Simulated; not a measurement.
# InAs (P6_3mc): further runs

One crystal, InAs, is run at these levels: PBEsol, LDA, r2SCAN; tasks: elastic constants, band structure.

Program: an electronic-structure code. These are calculated values, not measurements. Logs are shortened: lines on timing, memory, paths and dates and some standing lists are left out, and cuts for length are marked.

## (1) The crystal as given

The structure is hexagonal, space group P6_3mc (No. 186). The conventional cell has a = 4.311 Å, b = 4.311 Å, c = 7.089 Å, α = 90.00°, β = 90.00°, γ = 120.00°. In (site symmetry 3m) has 4 As at 2.64 to 2.65 Å as nearest neighbours. Around As (site symmetry 3m) lie 4 In at 2.64 to 2.65 Å.

Measurements of this composition are mostly on another form, of space group No. 216.

## (2) Elastic constants, PBEsol

input.yaml reads:

```yaml
crystal:
  lattice:
    - [4.3113997005, 0.0, 0.0]
    - [-2.1556998503, 3.7337816665, 0.0]
    - [0.0, 0.0, 7.08878558]
  atoms:
    - { symbol: In, position: [0.3333333333, 0.6666666667, 0.00058814] }
    - { symbol: In, position: [0.6666666667, 0.3333333333, 0.50058814] }
    - { symbol: As, position: [0.3333333333, 0.6666666667, 0.37491186] }
    - { symbol: As, position: [0.6666666667, 0.3333333333, 0.87491186] }
hamiltonian:
  xc: pbesol
  pseudopotentials: { kind: paw }
kpoints:
  mp_grid: { grid: [5, 5, 3] }
scf:
  occupations: { method: fermi_dirac, width: 0.05 }
output:
  forces: true
  stress: true
elastic:
  mode: clamped_ion
  stencil: two_point
```

Potentials or basis: built-in PAW.

Command:

```
> dft run input.yaml --threads 2 --pin off --max-ram 5632MiB --backend cpu --events-out ev --progress --plain --runs-dir out
```

What it wrote:

```text
Warning: RAYON_NUM_THREADS=2 ignored (pool sized by the plan → 2); use --threads N
Engine: dft, x86_64-unknown-linux-gnu
Pseudopotentials: kind: paw
Pseudopotential: In, paw, valence charge 13, recommended cutoff 420 eV (normal), In.paw
Pseudopotential: As, paw, valence charge 15, recommended cutoff 420 eV (normal), As.paw
Functional definition: PBEsol
  exchange = pbesol_x
  correlation = pbesol_c
Crystal: 4 atoms, lattice volume = 114.114 Å³
Basis set: ecut = 420 eV, 2237 PW (Γ), exchange–correlation on 60×60×96 points (8 copies of the dense FFT grid, shifted against one another)
Bands: 34, of which v1, the nominal top of the filled ones, is band 28 counted from 1 (27 counted from 0)
Symmetry: 12 space group operations
Space group: P63mc (ITA 186), of the structure as read, at distance tolerance 4.9e-5 Å
k-points: 10 of 75 (time reversal used)
Non-local potential: In, projectors of the file, l = 0: 2, l = 1: 2, l = 2: 2, l = 3: 2
Non-local potential: As, projectors of the file, l = 0: 2, l = 1: 2, l = 2: 3, l = 3: 1
PAW form: soft (Blöchl's): semilocal exchange-correlation on the pseudo side does not see the compensation charge
PAW frozen core: In, regenerated for the run's functional, and the local potential with it (the file was generated under x = pbe(κ = 0.804, μ = 0.2195149727645171), c = pbe(β = 0.06672455060314922))
PAW frozen core: As, regenerated for the run's functional, and the local potential with it (the file was generated under x = pbe(κ = 0.804, μ = 0.2195149727645171), c = pbe(β = 0.06672455060314922))
PAW one-centre angular grid: In, 590 points (default); XC on 64 Gauss nodes
PAW one-centre angular grid: As, 590 points (default); XC on 64 Gauss nodes
Initial density: superposition of atomic densities (neutral atoms: chi_scale 0, normalization atom), corrected by the library's trained network
Initial wavefunctions: pseudopotential atomic-orbital guess
Functional: x = pbesol(κ = 0.804, μ = 0.12345679012345678), c = pbesol(β = 0.046)
SCF iter   1: F=—  HF=-20677.581733 eV  |F-HF|=—  |Δ(HF+E_count)|=         —  Δρ=3.92e-3  dr2=2.79e-2  ethr=1.77e-3  ⟨swp⟩=6.7  Hψ=1406  notcnv=0
preconditioner: auto → Resta (q_TF=auto, 2.423 Å⁻¹)  ε∞=3.3  [insulator: Δε(μ)=0.539 eV  Ē_g=13.753 eV  σ=0.050 eV  W_gap=0.55  n_scr=22 (ndim 8)  ℏωp=20.9 eV  f_vac=0.106  D(μ)=0.31/eV (n_scr^D=0)  ε∞_Penn≈3.3]
SCF iter   2: F=—  HF=-20677.570460 eV  |F-HF|=—  |Δ(HF+E_count)|=   1.13e-2  Δρ=1.85e-3  dr2=5.35e-3  ethr=4.99e-5  ⟨swp⟩=2.7  Hψ=681  notcnv=0  defer=11
SCF iter   3: F=—  HF=-20677.569194 eV  |F-HF|=—  |Δ(HF+E_count)|=   1.27e-3  Δρ=4.98e-4  dr2=4.35e-4  ethr=9.55e-6  ⟨swp⟩=2.0  Hψ=510  notcnv=0  defer=11
[... 102 lines left out ...]
  E_smearing   = -0.002361  (= −TS)
  E_closure    = 0.000000  (closes the sum)
  Σ components = -20677.569281   (vs F -20677.569281, Δ=0.00e0)
--- Forces (eV/Å), atoms counted from 1 ---
  atom   1  In    -0.00000000     0.00000000     0.01694157
  atom   2  In     0.00000000    -0.00000000     0.01694157
  atom   3  As    -0.00000000    -0.00000000    -0.01694157
  atom   4  As     0.00000000     0.00000000    -0.01694157
  max |Σ_I F_I| component: 2.67e-10 eV/Å
--- Stress (GPa, compression-positive) ---
       -0.439276      -0.000000       0.000000
        0.000000      -0.439276      -0.000000
        0.000000      -0.000000      -0.662181
  P = ⅓ Tr σ = -0.5136 GPa (-5.136 kbar)
--- Band table (eV; the first three rows and the last of 10) ---
  k-point 0: bands = ["-27.6584", "-27.6583", "-27.6549", "-27.6549", "-27.6549", "-27.6549", "-27.6480", "-27.6480", "-27.6478", "-27.6478", "-7.0959", "-6.9836", "-6.9787", "-6.9787", "-6.9603", "-6.9603", "-6.8788", "-6.8788", "-6.8582", "-6.8582", "-4.3940", "-3.0095", "1.6462", "6.3396", "6.3396", "6.9189", "7.2532", "7.3547", "7.3547", "7.9386", "11.0448", "11.0448", "11.3332", "12.5848"]
  k-point 1: bands = ["-27.6584", "-27.6583", "-27.6549", "-27.6549", "-27.6549", "-27.6549", "-27.6479", "-27.6479", "-27.6478", "-27.6478", "-7.0690", "-7.0130", "-6.9748", "-6.9748", "-6.9657", "-6.9657", "-6.8729", "-6.8729", "-6.8627", "-6.8627", "-4.1281", "-3.4647", "2.6158", "4.7231", "6.5549", "6.5549", "7.0542", "7.0542", "8.2109", "8.5936", "11.3495", "11.3495", "11.3667", "12.0755"]
  k-point 2: bands = ["-27.6583", "-27.6582", "-27.6550", "-27.6549", "-27.6549", "-27.6548", "-27.6480", "-27.6479", "-27.6478", "-27.6476", "-7.1150", "-7.0225", "-6.9715", "-6.9667", "-6.9444", "-6.9442", "-6.8841", "-6.8770", "-6.8663", "-6.8552", "-4.0511", "-2.7862", "1.7679", "4.4989", "4.7598", "5.8023", "6.7913", "6.9711", "8.8774", "9.2272", "10.9723", "11.5724", "11.6334", "12.8275"]
  k-point 9: bands = ["-27.6581", "-27.6581", "-27.6550", "-27.6550", "-27.6549", "-27.6548", "-27.6478", "-27.6478", "-27.6476", "-27.6476", "-7.1276", "-7.1138", "-6.9471", "-6.9400", "-6.9311", "-6.9268", "-6.8811", "-6.8742", "-6.8669", "-6.8602", "-2.7560", "-2.5689", "1.6110", "1.8629", "4.2181", "4.9406", "5.3030", "5.8633", "9.3125", "10.0128", "11.2013", "11.2998", "12.0718", "13.5207"]
--- Elastic constants: 3 strain directions × 2 members + reference (group order 12) ---
  dense FFT box of the reference and of every strained cell: 30×30×48
  strains applied: 11, 33, 23; error gains: componentwise 1.00 (the most a stress slope's error grows in a printed constant), spectral 1.41 (1 for all six strains in a standard setting)
  C = ∂σ_k/∂η_j (tension-positive GPa; Voigt order 11 22 33 23 13 12):
       114.558     28.875     15.062      0.000      0.000     -0.000
        28.875    114.558     15.062      0.000     -0.000      0.000
        14.857     14.857    129.098     -0.000      0.000      0.000
         0.000     -0.000      0.000     27.935      0.000      0.000
        -0.000      0.000     -0.000     -0.000     27.935     -0.000
        -0.000     -0.000      0.000      0.000      0.000     42.842
  reference stress σ⁰ (GPa):      0.439      0.439      0.662      0.000     -0.000     -0.000
  C* (energy form; C + prestress term) asymmetry max|C*_kj − C*_jk| = 1.879e-2 GPa — a small one proves nothing (zero by symmetry where the batch's group is 432, −43m or m−3m); a large one is finite-difference/SCF noise where every solve meets its electron count
  moduli (Voigt/Reuss/Hill, GPa): K = 52.87/52.87/52.87   G = 39.70/36.81/38.26   E = 92.47   ν = 0.208
  mechanically stable: yes (min eigenvalue of sym C = 27.93 GPa)
  strain η (Voigt 11):  stress-route row diagonal C_11 = 114.56 GPa, energy-path curvature d²(F+E_count+ΔE)/dδ²/Ω₀ = 114.54 GPa
         δ    σ_11 (GPa)             F (eV)   n_scf  n_hpsi   n_pw
    -2.000e-3       0.2085      -20677.5697574       9   12661   2237
     2.000e-3       0.6668      -20677.5684979       6    9117   2250
  strain η (Voigt 33):  stress-route row diagonal C_33 = 129.10 GPa, energy-path curvature d²(F+E_count+ΔE)/dδ²/Ω₀ = 129.20 GPa
         δ    σ_33 (GPa)             F (eV)   n_scf  n_hpsi   n_pw
    -2.000e-3       0.4011      -20677.5700380       9    7020   2237
     2.000e-3       0.9175      -20677.5681409       6    5153   2246
  strain η (Voigt 23):  stress-route row diagonal C_44 = 27.93 GPa, energy-path curvature d²(F+E_count+ΔE)/dδ²/Ω₀ = 27.69 GPa
         δ    σ_23 (GPa)             F (eV)   n_scf  n_hpsi   n_pw
    -2.000e-3      -0.0559      -20677.5692439       8   14599   2241
     2.000e-3       0.0559      -20677.5692439       6   12303   2241
```

It took 72 s on 2 threads of Intel Xeon at 2.50GHz (Skylake/Cascade Lake), shared host; peak memory 0.43 GiB.

Results:

```yaml
Free_energy: -20677.5693 eV
Pressure: -0.5 GPa
Largest_force: 0.017 eV/Å
Band_gap_on_the_k_mesh: none (metal or under the smearing width)
Voigt_bulk_modulus: 53 GPa
```

Forces in eV/Å, atoms in the order of the input:
```
In   0.000  0.000  0.017
In   0.000  0.000  0.017
As   0.000  0.000 -0.017
As   0.000  0.000 -0.017
```

Levels at points of the mesh, in eV from the Fermi level:
| k point | band 24 | band 25 | band 26 | band 27 | band 28 | band 29 | band 30 | band 31 | band 32 | band 33 |
| --- | --- | --- | --- | --- | --- | --- | --- | --- | --- | --- |
| (0.00, 0.00, 0.00) | -1.03 | -1.03 | -0.45 | -0.11 | -0.01 | -0.01 | 0.57 | 3.68 | 3.68 | 3.97 |

Elastic tensor in Voigt notation (GPa, ions clamped, in the Cartesian axes of the cell as first typed):
```
115  29  15   0   0   0
 29 115  15   0   0   0
 15  15 129   0   0   0
  0   0   0  28   0   0
  0   0   0   0  28   0
  0   0   0   0   0  43
```

Caveat: elastic constants of metals need much finer meshes, so these are rough; the PAW data sets come from PBE, with cores solved anew for the run's functional, which leaves a small shift of forces and pressure; this crystal is a semiconductor, whose small gap the functional closes, so the metal is an error of the method.

## (3) Elastic constants, LDA

input.yaml, as its differences from that of step 2:

```diff
@@ -11,3 +11,3 @@
 hamiltonian:
-  xc: pbesol
+  xc: lda
   pseudopotentials: { kind: paw }
@@ -21,3 +21,3 @@
 elastic:
-  mode: clamped_ion
+  mode: relaxed_ion
   stencil: two_point
```

Potentials or basis: built-in PAW.

Command:

```
> dft run input.yaml --threads 2 --pin off --max-ram 5632MiB --backend cpu --events-out ev --progress --plain --runs-dir out
```

It took 3.6 min on 2 threads of Intel Xeon at 2.50GHz (Skylake/Cascade Lake), shared host; peak memory 0.43 GiB.

It converged, with:

- Free energy: -20462.3679 eV
- Pressure: -2.2 GPa
- Band gap on the k mesh: none (metal or under the smearing width)
- Voigt bulk modulus: 49 GPa

Stress tensor (GPa, compression positive):
```
-2.13  0.00  0.00
 0.00 -2.13  0.00
 0.00  0.00 -2.27
```

Levels at points of the mesh, in eV from the Fermi level:
```tsv
k point	band 25	band 26	band 27	band 28	band 29	band 30	band 31	band 32
(0.00, 0.00, 0.00)	-1.03	-0.60	-0.12	-0.01	-0.01	0.49	3.64	3.64
```

Elastic tensor in Voigt notation (GPa, in the Cartesian axes of the cell as first typed):
```
 86  36  24   0   0   0
 36  86  24   0   0   0
 24  24 102   0   0   0
  0   0   0  21   0   0
  0   0   0   0  21   0
  0   0   0   0   0  25
```

Caveat: elastic constants of metals need much finer meshes, so these are rough; the PAW data sets come from PBE, with cores solved anew for the run's functional, which leaves a small shift of forces and pressure; this crystal is a semiconductor, whose small gap the functional closes, so the metal is an error of the method.

## (4) Band structure, r2SCAN

input.yaml, as its differences from that of step 3:

```diff
@@ -11,8 +11,15 @@
 hamiltonian:
-  xc: lda
+  xc: r2scan
   pseudopotentials: { kind: paw }
 kpoints:
-  mp_grid: { grid: [5, 5, 3] }
+  mp_grid: { grid: [7, 7, 4] }
+  band_path:
+    path:
+      - [[0.0, 0.0, 0.0], [0.5, 0.0, 0.0], [0.3333333333, 0.3333333333, 0.0], [0.0, 0.0, 0.0], [0.0, 0.0, 0.5], [0.5, 0.0, 0.5], [0.3333333333, 0.3333333333, 0.5], [0.0, 0.0, 0.5]]
+      - [[0.5, 0.0, 0.5], [0.5, 0.0, 0.0]]
+      - [[0.3333333333, 0.3333333333, 0.0], [0.3333333333, 0.3333333333, 0.5]]
+    npoints: 14
 scf:
   occupations: { method: fermi_dirac, width: 0.05 }
+  n_extra_bands: 10
 output:
@@ -20,4 +27,3 @@
   stress: true
-elastic:
-  mode: relaxed_ion
-  stencil: two_point
+  eigenvalues: true
+  fatbands: false
```

Command:

```
> dft run input.yaml --threads 2 --pin off --max-ram 5632MiB --backend cpu --events-out ev --progress --plain --runs-dir out
```

Run time: 50 s. Hardware: 2 threads of Intel Xeon at 2.50GHz (Skylake/Cascade Lake), shared host; peak memory 0.77 GiB.

It converged, with:

* Free energy: -20954.3222 eV
* Pressure: -0.1 GPa
* Largest force: 0.003 eV/Å
* Band gap on the k mesh: 0.13 eV, direct
* Band gap along the path: 0.13 eV, direct

Forces in eV/Å, atoms in the order of the input:
```
In   0.000  0.000  0.003
In   0.000  0.000  0.003
As   0.000  0.000 -0.003
As   0.000  0.000 -0.003
```

Levels at the corners of the path, in eV from the valence-band top:
```tsv
point	band 26	band 27	band 28	band 29	band 30	band 31
Γ	-0.13	0.00	0.00	0.13	1.03	4.10
M	-2.32	-1.92	-1.01	1.91	2.40	3.88
K	-2.52	-2.52	-2.30	2.80	4.39	4.39
Γ	-0.13	0.00	0.00	0.13	1.03	4.10
A	-0.57	-0.57	-0.57	1.58	1.58	4.75
L	-1.84	-1.75	-1.75	1.69	1.69	3.48
H	-3.18	-1.47	-1.47	2.46	2.46	4.88
A	-0.57	-0.57	-0.57	1.58	1.58	4.75
L	-1.84	-1.75	-1.75	1.69	1.69	3.48
M	-2.32	-1.92	-1.01	1.91	2.40	3.88
K	-2.52	-2.52	-2.30	2.80	4.39	4.39
H	-3.18	-1.47	-1.47	2.46	2.46	4.88
```

Caveat: spin-orbit coupling is left out, which moves the levels of the heavy elements; the PAW data sets come from PBE, with cores solved anew for the run's functional, which leaves a small shift of forces and pressure. r2SCAN opens gaps a little over a GGA but as a rule still falls short of measured ones.

## (5) Summary

```tsv
task	level	k mesh	cutoff (eV)	atoms under strain	points for each segment of the path	gap on the mesh (eV)	pressure (GPa)
elastic constants	PBEsol	5 × 5 × 3	420	clamped	-	none	-0.5
elastic constants	LDA	5 × 5 × 3	420	relaxed	-	none	-2.2
band structure	r2SCAN	7 × 7 × 4	500	-	14	0.13	-0.1
```

Alike in all rows: potentials or basis built-in PAW; no spin polarisation; cell as given; smearing fermi-dirac 0.05 eV.

On the cell as given the gap runs from zero (PBEsol) to 0.13 eV (r2SCAN); the meshes differ, which moves gaps too. The pressure there spans -2.2 GPa (LDA) to -0.1 GPa (r2SCAN); a positive pressure means that this level wants a larger cell, a negative one a smaller.

Caveats: the PAW data sets come from PBE, with cores solved anew for the run's functional, which leaves a small shift of forces and pressure; elastic constants of metals need much finer meshes, so these are rough (some runs); this crystal is a semiconductor, whose small gap the functional closes, so the metal is an error of the method (some runs); spin-orbit coupling is left out, which moves the levels of the heavy elements (some runs).

Absolute energies hang on the potentials; compare differences alone.
